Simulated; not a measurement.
**MgO2: relaxation of cell and atoms with RPBE+D3(BJ)**

Crystal: MgO2.

```xyz
12
Lattice="4.8286 0.0000 0.0000 0.0000 4.8286 0.0000 0.0000 0.0000 4.8286" Properties=species:S:1:pos:R:3 pbc="T T T"
Mg    0.0000    0.0000    0.0000
Mg    2.4143    0.0000    2.4143
Mg    2.4143    2.4143    0.0000
Mg    0.0000    2.4143    2.4143
O     2.8461    4.3968    0.4318
O     4.3968    0.4318    2.8461
O     0.4318    2.8461    4.3968
O     1.9825    1.9825    1.9825
O     2.8461    2.8461    2.8461
O     4.3968    1.9825    0.4318
O     0.4318    4.3968    1.9825
O     1.9825    0.4318    4.3968
```

The cell is a database's computed one.

```yaml
Program: an electronic-structure code
Task: relaxation of cell and atoms
Functional: RPBE
Dispersion: D3(BJ)
Potentials_or_basis: built-in PAW
Cutoff: "420 eV (not typed: the program's choice for these potentials)"
k_mesh: 6 × 6 × 6
Occupations: fermi-dirac, width 0.05 eV
Spin: no spin polarisation
```

| Quantity | Value |
| --- | --- |
| Relaxed volume | 8.99 Å³/atom |
| Relaxed cell | a = 4.761 Å, b = 4.761 Å, c = 4.761 Å, α = 90.00°, β = 90.00°, γ = 90.00° |
| Space group after relaxing (to 0.05 Å) | Pa-3 (No. 205) |
| Energy gained by relaxing | 7.3 meV/atom |
| Ionic steps | 7 |
| Pressure after relaxing | 0.0 GPa |
| Band gap on the k mesh | 4.24 eV |

The path:
```
step  energy change (eV)  largest force (eV/Å)  volume (Å³)
   1              0.0000                0.0287       112.58
   2             -0.0683                0.0152       110.52
   3             -0.1046                0.0009       108.01
   4             -0.1040                0.0003       108.15
   5             -0.0869                0.0010       108.15
   6             -0.0881                0.0003       107.93
   7             -0.0876                0.0003       107.93
```

Final structure:
```
CELL_PARAMETERS angstrom
4.76124 0.00000 0.00000
0.00000 4.76124 0.00000
0.00000 0.00000 4.76124
ATOMIC_POSITIONS crystal
Mg 0.00000 0.00000 0.00000
Mg 0.50000 0.00000 0.50000
Mg 0.50000 0.50000 0.00000
Mg 0.00000 0.50000 0.50000
O 0.59002 0.90998 0.09002
O 0.90998 0.09002 0.59002
O 0.09002 0.59002 0.90998
O 0.40998 0.40998 0.40998
O 0.59002 0.59002 0.59002
O 0.90998 0.40998 0.09002
O 0.09002 0.90998 0.40998
O 0.40998 0.09002 0.90998
```

Run time: 7.7 s on 4 threads of Intel(R) Xeon(R) 6975P-C (Granite Rapids), on a shared host, peak memory 0.54 GiB.

Caveat: the plane-wave basis is chosen anew once the cell has moved, so the energies of steps on either side of that aren't comparable; the pressure holds a Pulay correction of +0.8 GPa for the finite cutoff; the PAW data sets come from PBE, with cores solved anew for the run's functional, which leaves a small shift of forces and pressure. A k mesh can miss the band edges.
